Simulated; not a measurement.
Runs of the program on Ta2O5. Symmetry: Pmmm, No. 47, orthorhombic system. The conventional cell has a = 3.677 Å, b = 3.897 Å, c = 6.217 Å, α = 90.00°, β = 90.00°, γ = 90.00°. Around Ta (site symmetry mmm) lie 6 O at 1.84 to 1.98 Å. Around Ta (site symmetry mmm) lie 6 O at 1.95 to 2.16 Å. O (site symmetry mmm) is surrounded by 2 Ta at 1.95 Å. O (site symmetry mmm) is surrounded by 2 Ta at 1.84 Å. O (site symmetry mmm) is surrounded by 2 Ta at 1.95 Å. O (site symmetry mm2) has 3 Ta at 1.98 to 2.16 Å and 1 O at 2.25 Å as nearest neighbours.

```tsv
task	level	spin	cell	cutoff (eV)	points for each segment of the path	gap on the mesh (eV)	pressure (GPa)	largest force (eV/Å)
band structure	revPBE	off	as given	420	10	0.38	11.5	(b)
band structure	PBEsol	SOC, no magnetisation	as given	420	10	0.24	2.3	(a)
relaxation of cell and atoms	RPBE	off	relaxed	420	-	(c)	0.0	-
band structure	r2SCAN	off	as given	500	10	0.61	2.9	0.78
```

Alike in all rows: potentials or basis built-in PAW; k mesh 7 × 7 × 5; smearing fermi-dirac 0.05 eV.

Task: Fill in the values left out.

Result: (a) 0.82; (b) 0.86; (c) 0.49.

Caveats: the PAW data sets come from PBE, with cores solved anew for the run's functional, which leaves a small shift of forces and pressure; the k mesh misses the band edges, so the gap on the mesh is wider than the one along the path (some runs); spin-orbit coupling is left out, which moves the levels of the heavy elements (some runs); odd divisions of the mesh miss points on the zone boundary, where band edges often lie, so the gap on the mesh can be too wide (some runs); the plane-wave basis is chosen anew once the cell has moved, so the energies of steps on either side of that aren't comparable (some runs).

A k mesh can miss the band edges, and rows without SOC leave out spin-orbit coupling on Ta.

Runs at the PBE level aren't shown here.

Wall time of the runs with 7 atoms in the input: revPBE band structure, 7.7 s; r2SCAN band structure, 12 s; RPBE cell relaxation, 27 s; PBEsol band structure with spin-orbit coupling, 97 s. They ran on 4 threads of Arm Neoverse V1 or Arm Neoverse V2. Launch command: `dft run input.yaml --threads 4 --pin off --max-ram 11264MiB --backend cpu --events-out ev --progress --plain --runs-dir out`. Each time covers all that its run computed. The hosts were shared, so the times are rough. The program was a development build.
